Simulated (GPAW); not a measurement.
Runs of GPAW 26.7.0 on LiO. The structure is tetragonal, space group P4/mmm (No. 123). Conventional cell: a = 2.672 Å, b = 2.672 Å, c = 2.132 Å, α = 90.00°, β = 90.00°, γ = 90.00°. Around O (site symmetry 4/mmm) lie 2 O at 2.13 Å and 8 Li at 2.17 Å. Around Li (site symmetry 4/mmm) lie 2 Li at 2.13 Å and 8 O at 2.17 Å. The cell comes from a database or a generator and needn't be the stable form of this composition.

| level | potentials or basis | eigensolver | pressure (GPa) |
| --- | --- | --- | --- |
| revPBE | the program's PAW data sets (release 1.2.1) made for this functional, pw | - | 3.8 |
| PBEsol | PAW data sets generated in the run's folder for this functional, pw | - | -5.4 |
| r2SCAN | GPAW PAW data sets (gpaw-data 1.2.1), pw | - | (a) |
| LDA | the program's PAW data sets (release 1.2.1) made for this functional, pw | - | -8.7 |
| BLYP | PAW data sets generated in the run's folder for this functional, pw | davidson | (b) |
| RPBE | the program's PAW data sets (release 1.2.1) made for this functional, pw | - | 4.2 |
| PBE | GPAW PAW data sets (gpaw-data 1.2.1), pw | - | 0.0 |

Alike in all rows: task band structure; no spin polarisation; cell as given; k mesh 10 × 10 × 12; cutoff (eV) 800; smearing fermi-dirac 0.05 eV.

Task: Fill in the values left out.

Result: (a) -3.8; (b) 0.7.

Caveats: an odd number of electrons without spin polarisation forces a metal; a magnetic or distorted state may lie lower; the PAW data sets were made with another functional, which shifts forces and pressure a little (some runs).

Wall times with 2 atoms in the input: BLYP band structure, 14 s; LDA band structure, 14 s; revPBE band structure, 15 s; PBE band structure, 15 s; RPBE band structure, 16 s; PBEsol band structure, 16 s; r2SCAN band structure, 40 s. They ran on one thread of Intel Xeon 6975P-C (Granite Rapids). This isn't a like-for-like benchmark. The hosts were shared with other jobs.
